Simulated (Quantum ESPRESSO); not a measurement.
## AlGaN2: band structure with LDA

The system is AlGaN2.

```
Ga Al N
1.0
     3.14528    0.00000    0.00000
    -1.57264    2.72389    0.00000
     0.00000    0.00000    5.09689
Ga Al N
1 1 2
Direct
  0.66667 0.33333 0.49717
  0.00000 0.00000 0.99926
  0.00000 0.00000 0.62816
  0.66667 0.33333 0.11180
```

The cell comes from a database or a generator and needn't be the stable form of this composition.

- Program: Quantum ESPRESSO 7.5
- Task: band structure
- Functional: LDA
- Potentials or basis: GBRV 1.5 LDA
- Cutoff: 762 eV
- Density cutoff: 6095 eV
- k mesh: 10 × 10 × 5
- Occupations: fermi-dirac, width 0.05 eV
- Spin: no spin polarisation
- Form of the LDA correlation: PZ81
- Mixing beta: 0.5
- Most SCF iterations: 120
- SCF threshold: 8e-10 Ry

```
Pressure                : -4.2 GPa
Largest force           : 0.169 eV/Å
Band gap on the k mesh  : 2.89 eV, direct
Band gap along the path : 2.89 eV, direct
```

Forces in eV/Å, atoms in the order of the input:
```
Ga   0.000  0.000  0.011
Al   0.000  0.000  0.021
N    0.000  0.000 -0.169
N    0.000  0.000  0.137
```

Stress tensor (GPa, compression positive):
```
-4.33  0.00  0.00
 0.00 -4.33  0.00
 0.00  0.00 -4.05
```

Levels at the corners of the path, in eV from the valence-band top:
| point | band 14 | band 15 | band 16 | band 17 | band 18 | band 19 |
| --- | --- | --- | --- | --- | --- | --- |
| Γ | -0.12 | 0.00 | 0.00 | 2.89 | 5.43 | 9.56 |
| M | -2.49 | -2.13 | -0.87 | 5.09 | 5.76 | 6.67 |
| K | -2.94 | -2.70 | -2.64 | 4.86 | 8.10 | 8.20 |
| Γ | -0.12 | 0.00 | 0.00 | 2.89 | 5.43 | 9.56 |
| A | -0.89 | -0.22 | -0.22 | 4.86 | 5.60 | 8.77 |
| L | -1.85 | -1.66 | -1.45 | 4.42 | 4.98 | 7.61 |
| H | -4.01 | -1.32 | -1.12 | 6.44 | 6.85 | 7.13 |
| A | -0.89 | -0.22 | -0.22 | 4.86 | 5.60 | 8.77 |
| L | -1.85 | -1.66 | -1.45 | 4.42 | 4.98 | 7.61 |
| M | -2.49 | -2.13 | -0.87 | 5.09 | 5.76 | 6.67 |
| K | -2.94 | -2.70 | -2.64 | 4.86 | 8.10 | 8.20 |
| H | -4.01 | -1.32 | -1.12 | 6.44 | 6.85 | 7.13 |

Wall time 30 s on 2 MPI ranks on Intel(R) Xeon(R) 6975P-C (Granite Rapids) (shared host), peak memory 0.36 GiB a rank.

LDA gaps usually lie below the measured ones, often by a third to a half.
